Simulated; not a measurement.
## Sm in place of Tb: TbZn and SmZn

All numbers below come from an electronic-structure code, DFT PBE, scalar-relativistic, plane waves, PAW, and for the lanthanide a 4f-in-core norm-conserving potential. Settings: cutoff 690 eV, Γ-centred meshes spaced at most about 0.3 Å⁻¹, and about 0.25 Å⁻¹ or finer for metals (2π included), Gaussian smearing. No spin polarisation.

Energies over the elements count from the elements' standard structures at the same level, with no fitted energy shifts.

TbZn in the caesium chloride type (Pm-3m (No. 221); COD) has a = 3.572 Å, 22.79 Å³/atom, shortest distance 3.09 Å (Tb–Zn), formation energy -0.35 eV/atom, no gap on its mesh:

```xyz
2
Lattice="3.5720 0.0000 0.0000 0.0000 3.5720 0.0000 0.0000 0.0000 3.5720" Properties=species:S:1:pos:R:3 pbc="T T T"
Tb    0.0000    0.0000    0.0000
Zn    1.7860    1.7860    1.7860
```

Q: Predict cell, gap and energy of SmZn in the same type.

A: SmZn (COD) has a = 3.625 Å, 23.82 Å³/atom, shortest distance 3.14 Å (Sm–Zn), formation energy -0.34 eV/atom, no gap on its mesh. The volume per atom changes by +4.5 % and the formation energy by +0.02 eV/atom (from unrounded values). The covalent radius goes from 1.94 Å (Tb) to 1.98 Å (Sm), a change of +0.04 Å, and the nearest contact of that site goes from 3.09 Å (Tb–Zn) to 3.14 Å (Sm–Zn); the electronegativity goes from 1.10 to 1.17.

```
Sm Zn
1.0
     3.62498    0.00000    0.00000
     0.00000    3.62498    0.00000
     0.00000    0.00000    3.62498
Sm Zn
1 1
Direct
  0.50000 0.50000 0.50000
  0.00000 0.00000 0.00000
```

A negative formation energy doesn't yet make a cell stable against other compositions. Some candidate types were left out of the draw beforehand, so a known form may be missing.

The lanthanide is trivalent by construction, without f bands, f moments or other valences. The reference runs of the other elements, and any phases without the lanthanide, used 420 eV, which shifts energies against them by under 10 meV/atom. The lanthanide's reference is the lowest of its hcp, dhcp and fcc cells.
